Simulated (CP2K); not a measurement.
Write the native input for CP2K 2026.2 that does the following.

```yaml
Task: band structure
Functional: LDA
Potentials_or_basis: GTH_POTENTIALS Mn GTH-PADE-q15, S GTH-PADE-q6; TZVP-MOLOPT-PBE-GTH basis
Density_cutoff: 6123 eV
k_mesh: 9 × 9 × 9
Occupations: fermi-dirac, width 0.05 eV
Spin: collinear spin, ferromagnetic start
Starting_moments: "[4.0, 0.0] μB"
SCF_solver: diagonalisation with k points
Quickstep_method: GPW
EPS_DEFAULT: 1.0E-10
EPS_SCF: 1.0E-6
MAX_SCF: 150
SCF_GUESS: ATOMIC
k_points_reduced_by_the_point_group: yes
Mesh_centred_on_Gamma: yes
CHOLESKY: OFF
EPS_EIGVAL: 1.0E-7
MIXING_METHOD: BROYDEN_MIXING
MIXING_ALPHA: 0.2
NBUFFER: 10
NGRIDS: 4
Basis_sets: Mn TZVP-MOLOPT-PBE-GTH-q15, S TZVP-MOLOPT-PBE-GTH-q6
Potentials: Mn GTH-PADE-q15 of GTH_POTENTIALS, S GTH-PADE-q6 of GTH_POTENTIALS
MULTIPLICITY_of_the_start: 6
ADDED_MOS: "[13, 18]"
Points_a_segment_of_the_path_NPOINTS: 10
Bands_added_on_the_path: 6
REL_CUTOFF_Ry: 60 Ry
MIXING_BETA_1/bohr: 1.5 1/bohr
CUTOFF_of_the_grids: 450 Ry
```

MnS:

```
Mn S
1.0
     3.68332    0.00000    0.00000
     1.84166    3.18985    0.00000
     1.84166    1.06328    3.00742
Mn S
1 1
Direct
  0.00000 0.00000 0.00000
  0.50000 0.50000 0.50000
```

These files were run (other wordings do the same):

mns_bands.inp

```
&GLOBAL
  PROJECT mns_bands
  RUN_TYPE ENERGY_FORCE
  PRINT_LEVEL LOW
&END GLOBAL
&FORCE_EVAL
  METHOD QS
  STRESS_TENSOR ANALYTICAL
  &DFT
    BASIS_SET_FILE_NAME BASIS_MOLOPT_UZH
    POTENTIAL_FILE_NAME GTH_POTENTIALS
    UKS T
    MULTIPLICITY 6
    &MGRID
      CUTOFF 450
      REL_CUTOFF 60
      NGRIDS 4
    &END MGRID
    &QS
      METHOD GPW
      EPS_DEFAULT 1.0E-10
    &END QS
    &KPOINTS
      SCHEME MONKHORST-PACK 9 9 9
      GAMMA_CENTERED T
      SYMMETRY T
      SYMMETRY_BACKEND SPGLIB
    &END KPOINTS
    &SCF
      SCF_GUESS ATOMIC
      EPS_SCF 1.0E-6
      MAX_SCF 150
      ADDED_MOS 13 18
      CHOLESKY OFF
      EPS_EIGVAL 1.0E-7
      &DIAGONALIZATION ON
        ALGORITHM STANDARD
      &END DIAGONALIZATION
      &MIXING ON
        METHOD BROYDEN_MIXING
        ALPHA 0.2
        BETA 1.5
        NBUFFER 10
      &END MIXING
      &SMEAR ON
        METHOD FERMI_DIRAC
        ELECTRONIC_TEMPERATURE [K] 580.226
      &END SMEAR
    &END SCF
    &XC
      &XC_FUNCTIONAL
        &LDA_X
        &END LDA_X
        &LDA_C_PW
        &END LDA_C_PW
      &END XC_FUNCTIONAL
    &END XC
    &PRINT
      &KPOINTS ON
      &END KPOINTS
      &MULLIKEN ON
      &END MULLIKEN
      &MO ON
        ENERGIES T
        OCCUPATION_NUMBERS T
        &EACH
          QS_SCF 0
        &END EACH
        ADD_LAST NUMERIC
      &END MO
      &BAND_STRUCTURE
        FILE_NAME bands.bs
        ADDED_MOS 6
        &KPOINT_SET
          UNITS B_VECTOR
          NPOINTS 10
          SPECIAL_POINT GAMMA 0.00000000 0.00000000 0.00000000
          SPECIAL_POINT X 0.50000000 0.00000000 0.50000000
          SPECIAL_POINT W 0.50000000 0.25000000 0.75000000
          SPECIAL_POINT K 0.37500000 0.37500000 0.75000000
          SPECIAL_POINT GAMMA 0.00000000 0.00000000 0.00000000
          SPECIAL_POINT L 0.50000000 0.50000000 0.50000000
          SPECIAL_POINT U 0.62500000 0.25000000 0.62500000
          SPECIAL_POINT W 0.50000000 0.25000000 0.75000000
          SPECIAL_POINT L 0.50000000 0.50000000 0.50000000
          SPECIAL_POINT K 0.37500000 0.37500000 0.75000000
        &END KPOINT_SET
        &KPOINT_SET
          UNITS B_VECTOR
          NPOINTS 10
          SPECIAL_POINT U 0.62500000 0.25000000 0.62500000
          SPECIAL_POINT X 0.50000000 0.00000000 0.50000000
        &END KPOINT_SET
      &END BAND_STRUCTURE
    &END PRINT
  &END DFT
  &SUBSYS
    &CELL
      A 3.6833192232 0.0000000000 0.0000000000
      B 1.8416596116 3.1898480175 0.0000000000
      C 1.8416596116 1.0632826725 3.0074175522
      PERIODIC XYZ
    &END CELL
    &COORD
      SCALED
      Mn  0.0000000000 0.0000000000 0.0000000000
      S   0.5000000000 0.5000000000 0.5000000000
    &END COORD
    &KIND Mn
      BASIS_SET TZVP-MOLOPT-PBE-GTH-q15
      POTENTIAL GTH-PADE-q15
      MAGNETIZATION 4.0
    &END KIND
    &KIND S
      BASIS_SET TZVP-MOLOPT-PBE-GTH-q6
      POTENTIAL GTH-PADE-q6
    &END KIND
    &PRINT
      &ATOMIC_COORDINATES ON
      &END ATOMIC_COORDINATES
      &CELL ON
      &END CELL
      &SYMMETRY ON
      &END SYMMETRY
    &END PRINT
  &END SUBSYS
  &PRINT
    &FORCES ON
    &END FORCES
    &STRESS_TENSOR ON
    &END STRESS_TENSOR
  &END PRINT
&END FORCE_EVAL
```

Potentials or basis: GTH_POTENTIALS Mn GTH-PADE-q15, S GTH-PADE-q6; TZVP-MOLOPT-PBE-GTH basis.

Command:

```console
$ OMP_NUM_THREADS=2 cp2k.psmp -i mns_bands.inp -o mns_bands.out
```

Results of the run:

- Pressure: -9.7 GPa
- Net moment: 4.73 μB per cell
- Absolute moment: 4.73 μB per cell
- Site moments: Mn +4.58; S +0.14 μB
- Mulliken charges: Mn +0.20; S -0.20 e

Caveat: Mulliken charges move with the basis; the basis of atomic orbitals isn't converged, which shifts pressures, moduli and gaps; a cell with one magnetic atom can't hold antiferromagnetic order, which such compounds often take.

Wall time 2.3 min on 2 threads of Intel(R) Xeon(R) Platinum 8375C CPU @ 2.90GHz (Ice Lake), with other jobs on the host, peak memory 0.46 GiB.
